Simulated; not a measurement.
## ⁴⁵Sc fingerprints of the forms of LaSc3B4O12

Method: Kohn–Sham DFT, PBE, plane waves and PAW, scalar-relativistic, 420 eV cutoff. Q(⁴⁵Sc) = -220.0 mb, I = 7/2. The cells come from the COD and the Materials Project (computed, not necessarily observed phases), with the atoms as given or relaxed (PBE, cell held). Calculated pressures reach 5 GPa in size and forces 0.3 eV/Å in them. Spin–orbit coupling is left out, which moves gradients at and beside heavy atoms (La) by some per cent and at some sites by far more.

Task: Rank the structures by their largest ⁴⁵Sc |C_Q|, smallest first.
A.
LaSc3B4O12
```cif
data_LaSc3B4O12
_symmetry_space_group_name_H-M 'R32:H'
_symmetry_Int_Tables_number 155
_cell_length_a 9.8334
_cell_length_b 9.8334
_cell_length_c 7.9335
_cell_angle_alpha 90.000
_cell_angle_beta 90.000
_cell_angle_gamma 120.000
loop_
_atom_site_label
_atom_site_type_symbol
_atom_site_symmetry_multiplicity
_atom_site_Wyckoff_symbol
_atom_site_fract_x
_atom_site_fract_y
_atom_site_fract_z
La La 3 b 0.0000 0.0000 0.5000
Sc Sc 9 e 0.5487 0.5487 0.5000
B5 B 3 a 0.0000 0.0000 0.0000
B6 B 9 d 0.1159 0.7826 0.3333
O9 O 9 d 0.5265 0.1931 0.3333
O10 O 9 d 0.0773 0.3333 0.3333
O13 O 18 f 0.2128 0.1924 0.3179
```
B.
LaSc3B4O12
Space group C2/c (No. 15); a = 7.7270, b = 9.8400, c = 12.0460 Å, β = 105.42°.

```
site  Wyckoff  site symmetry       x       y       z
  La       4e              2  0.5000  0.5382  0.2500
 Sc3       4e              2  0.5000  0.0750  0.2500
 Sc5       8f              1  0.5489  0.7509  0.5260
  B9       8f              1  0.7017  0.8061  0.2258
 B13       8f              1  0.2454  0.0253  0.9997
 O17       8f              1  0.9019  0.9076  0.0681
 O21       8f              1  0.2446  0.1151  0.4931
 O25       8f              1  0.3898  0.0943  0.0686
 O29       8f              1  0.3368  0.2277  0.2940
 O33       8f              1  0.7040  0.0558  0.7422
 O37       8f              1  0.5672  0.7404  0.1466
```

Result: A (8.35 MHz), B (12.2 MHz).

Time and hardware: of two timed runs behind this (inputs of 20 to 40 atoms), the shorter took 17 s of wall time and the longer 4.1 min, on one thread of AMD EPYC 9R45 (Zen 5) or Intel Xeon 6975P-C (Granite Rapids). Launch command of the longer: `dft run input.yaml --threads 1 --pin off --max-ram 3072MiB --backend cpu --events-out ev --progress --plain --runs-dir out`. The hosts were shared, so the times are rough. The program was a development build.
